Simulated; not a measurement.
**How TiGa3 converges under other mixers and occupations**

Aim: run TiGa3 with the default SCF settings, then change one group of settings at a time and see what moves: the number of iterations, the state or the numbers. The cell (4 atoms) is TiGa₃ in its deposited structure (space group I4/mmm). Source: COD entry 1533859, which need not be the ambient phase.

Method: DFT PBE, PAW, plane waves, scalar-relativistic.

1 further run of the same task is left out (it didn't finish).

## Step 1: The starting structure

Symmetry: I4/mmm, No. 139, tetragonal system. The conventional cell has a = 3.795 Å, b = 3.795 Å, c = 8.748 Å, α = 90.00°, β = 90.00°, γ = 90.00°. Ga (site symmetry 4/mmm) is surrounded by 4 Ti at 2.68 Å and 8 Ga at 2.90 Å. Ga (site symmetry -4m2) is surrounded by 8 Ga at 2.68 to 2.90 Å and 4 Ti at 2.90 Å. Ti (site symmetry 4/mmm) has 12 Ga at 2.68 to 2.90 Å as nearest neighbours.

Structure file:

```cif
data_structure
_symmetry_space_group_name_H-M 'I4/mmm'
_symmetry_Int_Tables_number 139
_cell_length_a 3.7950
_cell_length_b 3.7950
_cell_length_c 8.7480
_cell_angle_alpha 90.000
_cell_angle_beta 90.000
_cell_angle_gamma 90.000
_cell_volume 125.99
loop_
_atom_site_label
_atom_site_type_symbol
_atom_site_symmetry_multiplicity
_atom_site_Wyckoff_symbol
_atom_site_fract_x
_atom_site_fract_y
_atom_site_fract_z
_atom_site_occupancy
Ga1 Ga 2 b 0.50000 0.50000 0.00000 1
Ga2 Ga 4 d 0.00000 0.50000 0.25000 1
Ti1 Ti 2 a 0.00000 0.00000 0.00000 1
```

Atoms are counted from 1 in the order of input.yaml (Ti4 and so on).

Changes shown after the default run: Broyden, β 0.1, history 8, no preconditioner; Fermi–Dirac width 0.003 eV, no switch to direct minimisation; linear mixing, β 0.2, Kerker; one k-point (Gamma), no switch to direct minimisation; Broyden, β 0.7, preconditioner Kerker scaled by the density of states; iteration limit 15; 2 bands beyond the filled ones; 1 band beyond the filled ones.

The search for lower states is off throughout, and inputs that name a mixer don't switch to direct minimisation unless they say so. Spin polarisation is off.

## Step 2: Default SCF settings

input.yaml reads:

```yaml
crystal:
  lattice:
    - [-1.8975, 1.8975, 4.374]
    - [1.8975, -1.8975, 4.374]
    - [1.8975, 1.8975, -4.374]
  atoms:
    - { symbol: Ga, position: [0.5, 0.5, 0.0] }
    - { symbol: Ga, position: [0.75, 0.25, 0.5] }
    - { symbol: Ga, position: [0.25, 0.75, 0.5] }
    - { symbol: Ti, position: [0.0, 0.0, 0.0] }
hamiltonian:
  xc: pbe
  pseudopotentials: { kind: paw }
basis:
  ecutwfc: 420
kpoints:
  mp_grid: { grid: [8, 8, 11] }
scf:
  occupations: { method: fermi_dirac, width: 0.1 }
  lower_state_search: "off"
output:
  forces: true
  stress: true
```

The run is started by

```sh
> dft run input.yaml --threads 2 --pin off --max-ram 5120MiB --backend cpu --events-out ev --progress --plain --runs-dir out
```

Standard output, shortened:

```text
Warning: crystal.symmetry: narrowed to the stabiliser of the k-point mesh — unitary ops 16 → 4; excluded 12 operations that carry a point of the 8×8×11 mesh (shift [0, 0, 0]) off the mesh (the run samples exactly the mesh kpoints.mp_grid names, as under crystal.symmetry.detect: false, and [...]
Pseudopotentials: kind: paw
Pseudopotential: Ga, paw, valence charge 13, recommended cutoff 420 eV (normal), Ga.paw
Pseudopotential: Ti, paw, valence charge 12, recommended cutoff 420 eV (normal), Ti.paw
Functional definition: PBE
[...]
Crystal: 4 atoms, lattice volume = 62.994 Å³
Basis set: ecut = 420 eV, 1227 PW (Γ), exchange–correlation on 72×72×72 points (8 copies of the dense FFT grid, shifted against one another)
Bands: 30, of which v1, the nominal top of the filled ones, is band 26 counted from 1 (25 counted from 0)
Symmetry: 4 space group operations
k-points: 201 of 704
[...]
SCF iter   1: F=—  HF=-13850.231641 eV  |F-HF|=—  |Δ(HF+E_count)|=         —  Δρ=2.24e-3  dr2=3.26e-3  ethr=1.77e-3  ⟨swp⟩=5.6  Hψ=22670  notcnv=0
[...]
SCF iter   6: F=-13850.231586 eV  HF=-13850.231586 eV  |F-HF|=4.81e-9  |Δ(HF+E_count)|=   1.80e-7  Δρ=1.13e-5  dr2=7.34e-8  ethr=1.96e-10  ⟨swp⟩=3.2  Hψ=26262  notcnv=0
[...]
SCF converged after 6 iterations
Free energy (F): -13850.231586 eV
[...]
E sigma→0 (E₀):  -13850.205894 eV
Entropy (-TS):   -0.051384 eV (-12.846 meV/atom)
Fermi energy:    12.773980 eV
[...]
--- Forces (eV/Å), atoms counted from 1 ---
  atom   1  Ga     0.00000000     0.00000000     0.00000000
  atom   2  Ga     0.00125160    -0.00125160     0.00000000
  atom   3  Ga    -0.00125160     0.00125160     0.00000000
  atom   4  Ti    -0.00000000    -0.00000000     0.00000000
[...]
--- Stress (GPa, compression-positive) ---
        1.041210      -0.089961      -0.033840
       -0.089961       1.041210      -0.033840
       -0.033840      -0.033840       1.587008
  P = ⅓ Tr σ = 1.2231 GPa (12.231 kbar)
```

Wall time 8.6 s (2 threads of Arm Neoverse V2, shared host); peak memory 0.56 GiB.

The reference: 6 iterations with the default settings (MSR1 mixing, preconditioner Kerker); with no gap on the k-mesh.

## Step 3: Broyden, β 0.1, history 8, no preconditioner

input.yaml, as its differences from that of step 2:

```diff
@@ -20,2 +20,5 @@
   lower_state_search: "off"
+  algorithm: density_mixing
+  max_iter: 70
+  mixing: { algorithm: broyden, ndim: 8, beta: 0.1, preconditioner: none }
 output:
```

The run is started by

```sh
> dft run input.yaml --threads 2 --pin off --max-ram 5120MiB --backend cpu --events-out ev --progress --plain --runs-dir out
```

Standard output, shortened:

```text
[... 23 lines as in an earlier run ...]
SCF iter   1: F=—  HF=-13850.231642 eV  |F-HF|=—  |Δ(HF+E_count)|=         —  Δρ=2.24e-3  dr2=3.26e-3  ethr=1.77e-3  ⟨swp⟩=5.6  Hψ=22670  notcnv=0
[...]
SCF iter   9: F=-13850.231586 eV  HF=-13850.231586 eV  |F-HF|=2.04e-8  |Δ(HF+E_count)|=   4.07e-8  Δρ=5.53e-6  dr2=2.20e-8  ethr=1.96e-10  ⟨swp⟩=2.7  Hψ=24606  notcnv=0
[...]
SCF converged after 9 iterations
Stability not checked: this state was not tested for a lower state beside it, because the mixer in use, unlike msr1, does not test its closes by its own steps (another_mixer; see scf.mixing.algorithm and scf.lower_state_search)
Free energy (F): -13850.231586 eV
[...]
E sigma→0 (E₀):  -13850.205893 eV
Entropy (-TS):   -0.051385 eV (-12.846 meV/atom)
Fermi energy:    12.773929 eV
[... 26 lines left out: energy terms, forces, stress ...]
```

Wall time 11 s (2 threads of Arm Neoverse V2, shared host); peak memory 0.56 GiB.

9 iterations against 6; the same free energy.

## Step 4: Fermi–Dirac width 0.003 eV, no switch to direct minimisation

input.yaml, as its differences from that of step 3:

```diff
@@ -18,3 +18,3 @@
 scf:
-  occupations: { method: fermi_dirac, width: 0.1 }
+  occupations: { method: fermi_dirac, width: 0.003 }
   lower_state_search: "off"
@@ -22,3 +22,3 @@
   max_iter: 70
-  mixing: { algorithm: broyden, ndim: 8, beta: 0.1, preconditioner: none }
+  mixing: {}
 output:
```

The run is started by

```sh
> dft run input.yaml --threads 2 --pin off --max-ram 5120MiB --backend cpu --events-out ev --progress --plain --runs-dir out
```

Standard output, shortened:

```text
[... 23 lines as in an earlier run ...]
SCF iter   1: F=—  HF=-13850.205622 eV  |F-HF|=—  |Δ(HF+E_count)|=         —  Δρ=2.68e-3  dr2=4.70e-3  ethr=1.77e-3  ⟨swp⟩=6.1  Hψ=22077  notcnv=0
[...]
SCF iter   6: F=-13850.205346 eV  HF=-13850.205346 eV  |F-HF|=1.40e-8  |Δ(HF+E_count)|=   3.95e-7  Δρ=1.31e-5  dr2=9.87e-8  ethr=1.96e-10  ⟨swp⟩=3.3  Hψ=25858  notcnv=0
[...]
SCF converged after 6 iterations
Free energy (F): -13850.205346 eV
[...]
E sigma→0 (E₀):  -13850.205308 eV
Entropy (-TS):   -0.000078 eV (-0.019 meV/atom)
Fermi energy:    12.751975 eV
[...]
--- Forces (eV/Å), atoms counted from 1 ---
  atom   1  Ga     0.00000000     0.00000000     0.00000000
  atom   2  Ga     0.00035085    -0.00035085     0.00000000
  atom   3  Ga    -0.00035085     0.00035085     0.00000000
  atom   4  Ti    -0.00000000    -0.00000000     0.00000000
[...]
--- Stress (GPa, compression-positive) ---
        0.989726      -0.216223      -0.006232
       -0.216223       0.989726      -0.006232
       -0.006232      -0.006232       1.469501
  P = ⅓ Tr σ = 1.1497 GPa (11.497 kbar)
```

Wall time 8.5 s (2 threads of Arm Neoverse V2, shared host); peak memory 0.56 GiB.

The count stays at 6. Against the default run: free energy shifted by +6.6 meV/atom, zero-width estimate shifted by +0.1 meV/atom, forces change by up to 0.001 eV/Å, pressure 1.1 GPa against 1.2.

## Step 5: Linear mixing, β 0.2, Kerker

input.yaml, as its differences from that of step 4:

```diff
@@ -18,3 +18,3 @@
 scf:
-  occupations: { method: fermi_dirac, width: 0.003 }
+  occupations: { method: fermi_dirac, width: 0.1 }
   lower_state_search: "off"
@@ -22,3 +22,3 @@
   max_iter: 70
-  mixing: {}
+  mixing: { algorithm: anderson, ndim: 1, beta: 0.2, preconditioner: kerker }
 output:
```

The run is started by

```sh
> dft run input.yaml --threads 2 --pin off --max-ram 5120MiB --backend cpu --events-out ev --progress --plain --runs-dir out
```

Standard output, shortened:

```text
[... 23 lines as in an earlier run ...]
SCF iter   1: F=—  HF=-13850.231641 eV  |F-HF|=—  |Δ(HF+E_count)|=         —  Δρ=2.24e-3  dr2=3.26e-3  ethr=1.77e-3  ⟨swp⟩=5.6  Hψ=22670  notcnv=0
[...]
SCF iter  40: F=-13850.231586 eV  HF=-13850.231586 eV  |F-HF|=4.19e-8  |Δ(HF+E_count)|=   4.99e-9  Δρ=8.75e-6  dr2=8.48e-8  ethr=1.96e-10  ⟨swp⟩=3.0  Hψ=15299  notcnv=0
[...]
SCF converged after 40 iterations
[... 1 line as in an earlier run ...]
Free energy (F): -13850.231586 eV
[...]
E sigma→0 (E₀):  -13850.205894 eV
Entropy (-TS):   -0.051384 eV (-12.846 meV/atom)
Fermi energy:    12.773984 eV
[... 26 lines left out: energy terms, forces, stress ...]
```

Wall time 26 s (2 threads of Arm Neoverse V2, shared host); peak memory 0.55 GiB.

Compared with step 2: the same free energy; 40 iterations in place of 6.

## Step 6: One k-point (Gamma), no switch to direct minimisation

input.yaml, as its differences from that of step 5:

```diff
@@ -16,3 +16,3 @@
 kpoints:
-  mp_grid: { grid: [8, 8, 11] }
+  mp_grid: { grid: [1, 1, 1] }
 scf:
@@ -22,3 +22,3 @@
   max_iter: 70
-  mixing: { algorithm: anderson, ndim: 1, beta: 0.2, preconditioner: kerker }
+  mixing: {}
 output:
```

The run is started by

```sh
> dft run input.yaml --threads 2 --pin off --max-ram 5120MiB --backend cpu --events-out ev --progress --plain --runs-dir out
```

Standard output, shortened:

```text
[... 12 lines as in an earlier run ...]
Symmetry: 16 space group operations
Space group: I4/mmm (ITA 139), of the structure as read, at distance tolerance 4.0e-5 Å
k-points: 1
[... 8 lines as in an earlier run ...]
SCF iter   1: F=—  HF=-13842.959643 eV  |F-HF|=—  |Δ(HF+E_count)|=         —  Δρ=5.51e-2  dr2=1.51e0  ethr=1.77e-3  ⟨swp⟩=5.0  Hψ=121  notcnv=0
[...]
SCF iter  11: F=-13842.652147 eV  HF=-13842.652147 eV  |F-HF|=2.23e-9  |Δ(HF+E_count)|=   3.85e-7  Δρ=3.31e-6  dr2=5.44e-9  ethr=1.96e-10  ⟨swp⟩=4.0  Hψ=138  notcnv=0
[...]
SCF converged after 11 iterations
Free energy (F): -13842.652147 eV
[...]
E sigma→0 (E₀):  -13842.580658 eV
Entropy (-TS):   -0.142978 eV (-35.744 meV/atom)
Fermi energy:    13.645445 eV
[...]
--- Forces (eV/Å), atoms counted from 1 ---
  atom   1  Ga    -0.00000000    -0.00000000    -0.00000000
  atom   2  Ga    -0.00000000     0.00000000     0.00000000
  atom   3  Ga    -0.00000000     0.00000000     0.00000000
  atom   4  Ti    -0.00000000     0.00000000    -0.00000000
[...]
--- Stress (GPa, compression-positive) ---
        4.693577       0.000000      -0.000000
        0.000000       4.693577      -0.000000
        0.000000      -0.000000      26.323019
  P = ⅓ Tr σ = 11.9034 GPa (119.034 kbar)
```

It took 0.48 s on 2 threads of Arm Neoverse V2, shared host; peak memory 0.3 GiB.

11 iterations against 6; free energy shifted by +1895 meV/atom, forces change by up to 0.002 eV/Å, pressure 11.9 GPa against 1.2.

The setting is a deliberately weak one: read the shift, not the values.

## Step 7: Broyden, β 0.7, preconditioner Kerker scaled by the density of states

input.yaml, as its differences from that of step 6:

```diff
@@ -16,3 +16,3 @@
 kpoints:
-  mp_grid: { grid: [1, 1, 1] }
+  mp_grid: { grid: [8, 8, 11] }
 scf:
@@ -22,3 +22,3 @@
   max_iter: 70
-  mixing: {}
+  mixing: { algorithm: broyden, beta: 0.7, preconditioner: kerker_dos }
 output:
```

The run is started by

```sh
> dft run input.yaml --threads 2 --pin off --max-ram 5120MiB --backend cpu --events-out ev --progress --plain --runs-dir out
```

Standard output, shortened:

```text
[... 23 lines as in an earlier run ...]
SCF iter   1: F=—  HF=-13850.231642 eV  |F-HF|=—  |Δ(HF+E_count)|=         —  Δρ=2.24e-3  dr2=3.26e-3  ethr=1.77e-3  ⟨swp⟩=5.6  Hψ=22670  notcnv=0
[...]
SCF iter   6: F=-13850.231586 eV  HF=-13850.231586 eV  |F-HF|=6.94e-8  |Δ(HF+E_count)|=   2.93e-8  Δρ=1.11e-5  dr2=4.15e-8  ethr=1.96e-10  ⟨swp⟩=5.0  Hψ=24913  notcnv=0
[...]
SCF converged after 6 iterations
[... 1 line as in an earlier run ...]
Free energy (F): -13850.231586 eV
[...]
E sigma→0 (E₀):  -13850.205894 eV
Entropy (-TS):   -0.051384 eV (-12.846 meV/atom)
Fermi energy:    12.773991 eV
[... 26 lines left out: energy terms, forces, stress ...]
```

Wall time 8.7 s (2 threads of Arm Neoverse V2, shared host); peak memory 0.56 GiB.

The count stays at 6. Against the default run: the same free energy.

## Step 8: Iteration limit 15

input.yaml, as its differences from that of step 7:

```diff
@@ -20,5 +20,3 @@
   lower_state_search: "off"
-  algorithm: density_mixing
-  max_iter: 70
-  mixing: { algorithm: broyden, beta: 0.7, preconditioner: kerker_dos }
+  max_iter: 15
 output:
```

The run is started by

```sh
> dft run input.yaml --threads 2 --pin off --max-ram 5120MiB --backend cpu --events-out ev --progress --plain --runs-dir out
```

Standard output, shortened:

```text
[... 23 lines as in an earlier run ...]
SCF iter   1: F=—  HF=-13850.231641 eV  |F-HF|=—  |Δ(HF+E_count)|=         —  Δρ=2.24e-3  dr2=3.26e-3  ethr=1.77e-3  ⟨swp⟩=5.6  Hψ=22670  notcnv=0
[...]
SCF iter   6: F=-13850.231586 eV  HF=-13850.231586 eV  |F-HF|=4.81e-9  |Δ(HF+E_count)|=   1.80e-7  Δρ=1.13e-5  dr2=7.34e-8  ethr=1.96e-10  ⟨swp⟩=3.2  Hψ=26262  notcnv=0
[...]
SCF converged after 6 iterations
Free energy (F): -13850.231586 eV
[...]
E sigma→0 (E₀):  -13850.205894 eV
Entropy (-TS):   -0.051384 eV (-12.846 meV/atom)
Fermi energy:    12.773980 eV
[... 26 lines left out: energy terms, forces, stress ...]
```

It took 8.7 s on 2 threads of Arm Neoverse V2, shared host; peak memory 0.56 GiB.

6 iterations, as in the default run; the same free energy.

## Step 9: 2 bands beyond the filled ones

input.yaml, as its differences from that of step 8:

```diff
@@ -20,3 +20,4 @@
   lower_state_search: "off"
-  max_iter: 15
+  n_extra_bands: 2
+  max_iter: 70
 output:
```

The run is started by

```sh
> dft run input.yaml --threads 2 --pin off --max-ram 5120MiB --backend cpu --events-out ev --progress --plain --runs-dir out
```

Standard output, shortened:

```text
[... 1 line as in an earlier run ...]
scf.n_extra_bands = 2 over 26 filled bands (N_el = 51.0): the run solves 28 bands
[... 11 lines as in an earlier run ...]
Bands: 28, of which v1, the nominal top of the filled ones, is band 26 counted from 1 (25 counted from 0)
[... 10 lines as in an earlier run ...]
SCF iter   1: F=—  HF=-13850.231566 eV  |F-HF|=—  |Δ(HF+E_count)|=         —  Δρ=2.23e-3  dr2=3.24e-3  ethr=1.77e-3  ⟨swp⟩=5.6  Hψ=19760  notcnv=0
[...]
SCF iter   7: F=-13850.231586 eV  HF=-13850.231586 eV  |F-HF|=9.68e-9  |Δ(HF+E_count)|=   5.05e-8  Δρ=6.37e-6  dr2=2.03e-8  ethr=1.96e-10  ⟨swp⟩=4.1  Hψ=21621  notcnv=0
[...]
SCF converged after 7 iterations
Free energy (F): -13850.231586 eV
[...]
E sigma→0 (E₀):  -13850.205894 eV
Entropy (-TS):   -0.051385 eV (-12.846 meV/atom)
Fermi energy:    12.773955 eV
[... 26 lines left out: energy terms, forces, stress ...]
```

It took 8.4 s on 2 threads of Arm Neoverse V2, shared host; peak memory 0.55 GiB.

Compared with step 2: the same free energy; 7 iterations in place of 6.

## Step 10: 1 band beyond the filled ones

input.yaml, as its differences from that of step 9:

```diff
@@ -20,3 +20,3 @@
   lower_state_search: "off"
-  n_extra_bands: 2
+  n_extra_bands: 1
   max_iter: 70
```

The run is started by

```sh
> dft run input.yaml --threads 2 --pin off --max-ram 5120MiB --backend cpu --events-out ev --progress --plain --runs-dir out
```

Standard output, shortened:

```text
[... 1 line as in an earlier run ...]
scf.n_extra_bands = 1 over 26 filled bands (N_el = 51.0): the run solves 27 bands
[... 11 lines as in an earlier run ...]
Bands: 27, of which v1, the nominal top of the filled ones, is band 26 counted from 1 (25 counted from 0)
[... 10 lines as in an earlier run ...]
SCF iter   1: F=—  HF=-13850.231554 eV  |F-HF|=—  |Δ(HF+E_count)|=         —  Δρ=2.23e-3  dr2=3.25e-3  ethr=1.77e-3  ⟨swp⟩=5.6  Hψ=19854  notcnv=0
[...]
SCF iter   7: F=-13850.231586 eV  HF=-13850.231586 eV  |F-HF|=1.23e-8  |Δ(HF+E_count)|=   5.35e-8  Δρ=6.37e-6  dr2=2.12e-8  ethr=1.96e-10  ⟨swp⟩=4.1  Hψ=21554  notcnv=0
[...]
SCF converged after 7 iterations
Free energy (F): -13850.231586 eV
[...]
E sigma→0 (E₀):  -13850.205894 eV
Entropy (-TS):   -0.051384 eV (-12.846 meV/atom)
Fermi energy:    12.773950 eV
[... 26 lines left out: energy terms, forces, stress ...]
```

It took 8.3 s on 2 threads of Arm Neoverse V2, shared host; peak memory 0.54 GiB.

Compared with step 2: the same free energy; 7 iterations in place of 6.

## Step 11: The runs side by side

```tsv
step	settings	iterations	time	against the default run
2	default SCF settings	6	8.6 s	reference
3	Broyden, β 0.1, history 8, no preconditioner	9	11 s	the same free energy
4	Fermi–Dirac width 0.003 eV, no switch to direct minimisation	6	8.5 s	free energy shifted by +6.6 meV/atom, zero-width estimate shifted by +0.1 meV/atom, forces change by up to 0.001 eV/Å, pressure 1.1 GPa against 1.2
5	linear mixing, β 0.2, Kerker	40	26 s	the same free energy
6	one k-point (Gamma), no switch to direct minimisation	11	0.48 s	free energy shifted by +1895 meV/atom, forces change by up to 0.002 eV/Å, pressure 11.9 GPa against 1.2
7	Broyden, β 0.7, preconditioner Kerker scaled by the density of states	6	8.7 s	the same free energy
8	iteration limit 15	6	8.7 s	the same free energy
9	2 bands beyond the filled ones	7	8.4 s	the same free energy
10	1 band beyond the filled ones	7	8.3 s	the same free energy
```

Decimal logarithm of the largest residual (eV) by iteration, counted through all cycles of a run (8 of the 9 runs):

```
iteration  step 2  step 3  step 4  step 5  step 6  step 7  step 8  step 9
        1    -2.5    -2.5    -2.3    -2.5     0.2    -2.5    -2.5    -2.5
        2    -3.0    -2.9    -2.9    -2.8     0.0    -2.5    -3.0    -3.1
        3    -4.1    -3.2    -4.0    -3.0     1.2    -3.7    -4.1    -3.5
        4    -5.1    -4.0    -4.9    -3.2    -0.5    -5.0    -5.1    -4.7
        5    -5.8    -4.5    -5.6    -3.3    -1.3    -6.2    -5.8    -5.7
        8       -    -6.8       -    -3.7    -3.2       -       -       -
       12       -       -       -    -4.1       -       -       -       -
       15       -       -       -    -4.4       -       -       -       -
       19       -       -       -    -4.9       -       -       -       -
       22       -       -       -    -5.2       -       -       -       -
       26       -       -       -    -5.6       -       -       -       -
       29       -       -       -    -5.9       -       -       -       -
       33       -       -       -    -6.3       -       -       -       -
       36       -       -       -    -6.7       -       -       -       -
       40       -       -       -    -7.1       -       -       -       -
```

## Step 12: Outcome

| quantity | value |
| --- | --- |
| default run | 6 iterations, with no gap on the k-mesh |
| fewest iterations to that state among the runs shown | 6 (default SCF settings) |
| most iterations to it | 40 (linear mixing, β 0.2, Kerker) |
| runs that end in another state, among changes of path alone | 0 |
| largest shift of the free energy by occupations, cutoff, mesh or field | +1895 meV/atom (one k-point (Gamma), no switch to direct minimisation) |

**Reading.** The default and the runs that change only the path, 7 in all, end in one state, in 6 to 40 iterations. Occupations, cutoff, mesh and fields change the problem that is solved, not just the path; the largest shift here is that of “one k-point (Gamma), no switch to direct minimisation”. Other settings tried on this cell gave no result: linear mixing, β 0.7, no preconditioner (cut off at the time limit after 26 iterations, cycles). Counts include iterations that the program adds to test a close, so a difference of one or two ranks nothing. The starting density is a sum of atomic densities corrected by a trained network, so it is already close to self-consistency. The mesh has less symmetry than the lattice, which lowers the symmetry of the run.
